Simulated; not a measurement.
Level of theory: DFT PBE, scalar-relativistic, plane waves, PAW. All cells share a 420 eV cutoff and Γ-centred k meshes spaced at most about 0.3 Å⁻¹ (about 0.25 or finer for metals, 2π included). No spin polarisation.

These are static total energies at zero pressure.

Two relaxed structures of InSe:

A.

```cif
data_structure
_symmetry_space_group_name_H-M 'Fm-3m'
_symmetry_Int_Tables_number 225
_cell_length_a 5.9210
_cell_length_b 5.9210
_cell_length_c 5.9210
_cell_angle_alpha 90.000
_cell_angle_beta 90.000
_cell_angle_gamma 90.000
_cell_volume 207.58
loop_
_atom_site_label
_atom_site_type_symbol
_atom_site_symmetry_multiplicity
_atom_site_Wyckoff_symbol
_atom_site_fract_x
_atom_site_fract_y
_atom_site_fract_z
_atom_site_occupancy
In1 In 4 a 0.00000 0.00000 0.00000 1
Se1 Se 4 b 0.50000 0.00000 0.00000 1
```

B.

```cif
data_structure
_symmetry_space_group_name_H-M 'P6_3/mmc'
_symmetry_Int_Tables_number 194
_cell_length_a 4.0863
_cell_length_b 4.0863
_cell_length_c 18.7098
_cell_angle_alpha 90.000
_cell_angle_beta 90.000
_cell_angle_gamma 120.000
_cell_volume 270.56
loop_
_atom_site_label
_atom_site_type_symbol
_atom_site_symmetry_multiplicity
_atom_site_Wyckoff_symbol
_atom_site_fract_x
_atom_site_fract_y
_atom_site_fract_z
_atom_site_occupancy
In1 In 4 f 0.33333 0.66667 0.17454 1
Se1 Se 4 f 0.33333 0.66667 0.60653 1
```

**Question.** Which form is favoured at zero pressure, and by what margin per atom?

**Answer.** B is lower, by 88 meV/atom. A has the rock salt type, space group Fm-3m (No. 225), 25.9 Å³/atom and no gap on its mesh; B has space group P6_3/mmc (No. 194), 33.8 Å³/atom and a gap of 0.80 eV. Counting Se atoms around In (those within 1.25 times the shortest such distance or 1.15 times the sum of covalent radii, 1.27 where that leaves under three), A has In 6 and B has In 3. Origin: A, invented; B, reached from a cell as deposited in COD. Checks on A: no imaginary mode at Γ (other wave vectors untested).

Weakly bound directions are ill-defined at this level, which has no dispersion term (P6_3/mmc), and this can change margins and order among such cells. Kohn–Sham gaps at this level usually fall short of measured ones. In Fm-3m an odd number of electrons in the primitive cell allows no gap without spin; a larger cell or a magnetic state could open one.
